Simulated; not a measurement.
Runs of the program on LiHF2. Symmetry: R-3m, No. 166, trigonal system. Conventional cell: a = 2.934 Å, b = 2.934 Å, c = 13.100 Å, α = 90.00°, β = 90.00°, γ = 120.00°. F (site symmetry 3m) has 1 H at 1.14 Å as nearest neighbours. Around Li (site symmetry -3m) lie 6 F at 1.99 Å. H (site symmetry -3m) is surrounded by 2 F at 1.14 Å. The cell comes from a database or a generator and needn't be the stable form of this composition.

```csv
level,gap on the mesh (eV),pressure (GPa),relaxed volume (Å³/atom)
PBE+D3(BJ),8.23,0.0,8.55
PBE,8.06,0.0,8.88
PBE+D4,(a),0.0,(b)
PBE+D3(BJ)-ATM,8.21,0.0,8.59
```

Alike in all rows: task relaxation of cell and atoms; potentials or basis built-in PAW; no spin polarisation; cell relaxed; k mesh 11 × 11 × 11; cutoff (eV) 420; smearing fermi-dirac 0.05 eV.

Question: Fill in the values left out.

Answer: (a) 8.15; (b) 8.70.

Caveats: odd divisions of the mesh miss points on the zone boundary, where band edges often lie, so the gap on the mesh can be too wide; the plane-wave basis is chosen anew once the cell has moved, so the energies of steps on either side of that aren't comparable.

A k mesh can miss the band edges.

Timing: 4 timed runs behind this (inputs of 4 atoms) needed 19 to 26 s of wall time each, on 2 threads of Arm Neoverse V1. For example: PBE+D3(BJ) cell relaxation, 19 s; PBE cell relaxation, 23 s; PBE+D4 cell relaxation, 26 s. Each time covers all that its run computed. The hosts were shared, and the program was a development build.
